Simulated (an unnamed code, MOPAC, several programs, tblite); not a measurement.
Energy against volume for a 6-atom cell of BPO4 started from a crystallographic database, at fixed shape and fractional coordinates, computed by several methods (PBE and r2SCAN, where shown, with plane waves in the unnamed code); the cell shown is that of r2SCAN. With free coordinates or axes held, a curve is too stiff, and on another method's shape its minimum isn't the method's own volume. It is tetragonal, I-4 (No. 82); a = 4.352 Å, c = 6.658 Å in the conventional setting, 10.51 Å³ an atom. B has 4 O at 1.46 Å; P has 4 O at 1.53 Å; O has 1 B at 1.46 Å and 1 P at 1.53 Å. Calculated for a static, non-magnetic cell. Energies count from each curve's lowest point; fits are third-order Birch-Murnaghan.

```
B P O
1.0
    -2.17586    2.17586    3.32893
     2.17586   -2.17586    3.32893
     2.17586    2.17586   -3.32893
B P O
1 1 4
Direct
  0.75000 0.25000 0.50000
  0.00000 0.00000 0.00000
  0.38552 0.26563 0.39742
  0.73437 0.13178 0.11989
  0.86822 0.98810 0.60258
  0.01190 0.61448 0.88011
```

PBE, on the shape of its own relaxed cell:
```
V (Å³/atom)  E (meV/atom)
     10.332         27.67
     10.662          6.59
     10.992          0.00
     11.321          5.81
     11.651         22.28
```
V₀ = 10.99 Å³ an atom and B₀ = 200 GPa.

Task: GFN1-xTB (tblite), on the shape of the cell shown, as a cluster of 96 atoms at the zone centre, gives
```
V (Å³/atom)  E (meV/atom)
      9.246        221.47
      9.877         74.47
     10.507          7.75
     11.137          0.00
     11.768         35.81
```
What equilibrium volume and bulk modulus follow?

Result: V₀ = 10.91 Å³ an atom and B₀ = 212 GPa.

light PBE (260 eV and a coarse mesh), on the shape of the cell shown:
```tsv
V (Å³/atom)	E (meV/atom)
9.666	162.68
10.087	62.71
10.507	37.49
10.927	0.00
11.348	2.70
11.768	20.45
```
The points scatter about the fit by more than 0.3 meV an atom, since at so low a cutoff the number of plane waves jumps with the volume, so no fit is quoted.

Task: GFN2-xTB (tblite), on the shape of the cell shown, as a cluster of 96 atoms at the zone centre, gives
```csv
V (Å³/atom),E (meV/atom)
9.246,156.54
9.877,42.95
10.507,0.00
11.137,8.56
11.768,54.05
```
What equilibrium volume and bulk modulus follow?

Result: V₀ = 10.70 Å³ an atom and B₀ = 199 GPa.

PM7 (MOPAC), on the shape of the cell shown, as a cluster of 96 atoms at the zone centre:

| V (Å³/atom) | E (meV/atom) |
| --- | --- |
| 9.246 | 214.87 |
| 9.877 | 66.06 |
| 10.507 | 2.29 |
| 11.137 | 0.00 |
| 11.768 | 42.66 |

V₀ = 10.84 Å³ an atom and B₀ = 226 GPa.

Wall-clock times, where recorded: PBE single point in the unnamed code (11 runs, 6 atoms), 0.58 to 2.7 s each on 2 threads. They ran on Arm Neoverse V2. Each time covers all that its run computed. The hosts were shared, and the unnamed code was a development build.
